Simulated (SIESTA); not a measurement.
Wanted: the native input for a SIESTA 5.4.2 run.

| Property | Result |
| --- | --- |
| Task | band structure |
| Functional | AM05 |
| Potentials or basis | PseudoDojo 0.4 standard (PBEsol files) |
| Basis | DZP (energy shift 0.003 Ry; two zetas on semicore shells) |
| Grid cutoff | 500 Ry |
| Energy shift | 0.003 Ry |
| k mesh | 8 × 8 × 8 |
| Occupations | fermi-dirac, width 0.05 eV |
| Spin | no spin polarisation |

The system is AlAs.

```
As Al
1.0
     0.00000    2.83040    2.83040
     2.83040    0.00000    2.83040
     2.83040    2.83040    0.00000
As Al
1 1
Direct
  0.75000 0.75000 0.75000
  0.00000 0.00000 0.00000
```

The input as run:

AlAs.fdf

```
SystemName                      AlAs
SystemLabel                     AlAs
NumberOfSpecies                 2
NumberOfAtoms                   2
%block ChemicalSpeciesLabel
  1  33 As
  2  13 Al
%endblock ChemicalSpeciesLabel

LatticeConstant                 1.0 Ang
%block LatticeVectors
     0.0000000000     2.8304000000     2.8304000000
     2.8304000000     0.0000000000     2.8304000000
     2.8304000000     2.8304000000     0.0000000000
%endblock LatticeVectors
AtomicCoordinatesFormat         Fractional
%block AtomicCoordinatesAndAtomicSpecies
     0.7500000000     0.7500000000     0.7500000000  1  As
     0.0000000000     0.0000000000     0.0000000000  2  Al
%endblock AtomicCoordinatesAndAtomicSpecies

%block kgrid.MonkhorstPack
    8   0   0  0.0
    0   8   0  0.0
    0   0   8  0.0
%endblock kgrid.MonkhorstPack
XC.Functional                   GGA
XC.Authors                      AM05
PAO.BasisSize                   DZP
PAO.EnergyShift                 0.003 Ry
Mesh.Cutoff                     500 Ry
OccupationFunction              FD
ElectronicTemperature           0.05 eV
MaxSCFIterations                120
SCF.MustConverge                false
SCF.Mixer.Method                Pulay
SCF.Mixer.Weight                0.25
SCF.Mixer.History               8
SCF.DM.Tolerance                5.0e-05
SCF.H.Tolerance                 1.0e-03 eV
WriteForces                     true
Charge.Mulliken                 end
BandLinesScale                  ReciprocalLatticeVectors
%block BandLines
    1    0.000000   0.000000   0.000000  \Gamma
   12    0.500000   0.000000   0.500000  X
    6    0.500000   0.250000   0.750000  W
    4    0.375000   0.375000   0.750000  K
   13    0.000000   0.000000   0.000000  \Gamma
   11    0.500000   0.500000   0.500000  L
    8    0.625000   0.250000   0.625000  U
    4    0.500000   0.250000   0.750000  W
    9    0.500000   0.500000   0.500000  L
    8    0.375000   0.375000   0.750000  K
    1    0.625000   0.250000   0.625000  U
    4    0.500000   0.000000   0.500000  X
%endblock BandLines
%block PAO.Basis
  As 4
  n=4 0 2
    5.501 0.000
  n=4 1 2
    7.312 0.000
  n=3 2 2
    2.896 0.000
  n=4 2 1
    7.312
%endblock PAO.Basis
```

Potentials or basis: PseudoDojo 0.4 standard (PBEsol files), DZP (energy shift 0.003 Ry; two zetas on semicore shells).

Run with:

```bash
$ siesta < AlAs.fdf > AlAs.out 2>&1
```

It gave:

```json
{
  "Pressure": "1.4 GPa",
  "Band gap on the k mesh": "1.53 eV, indirect (least direct gap 2.26 eV)",
  "Band gap along the path": "1.53 eV, indirect (least direct gap 2.26 eV)"
}
```

Caveat: the potentials were made for another functional, which shifts forces and pressure; the basis of atomic orbitals isn't converged, which shifts pressures, moduli and gaps.

Wall time 28 s on 1 thread of AMD EPYC 9R45 96-Core Processor (Zen 5) (shared host), peak memory 0.29 GiB.
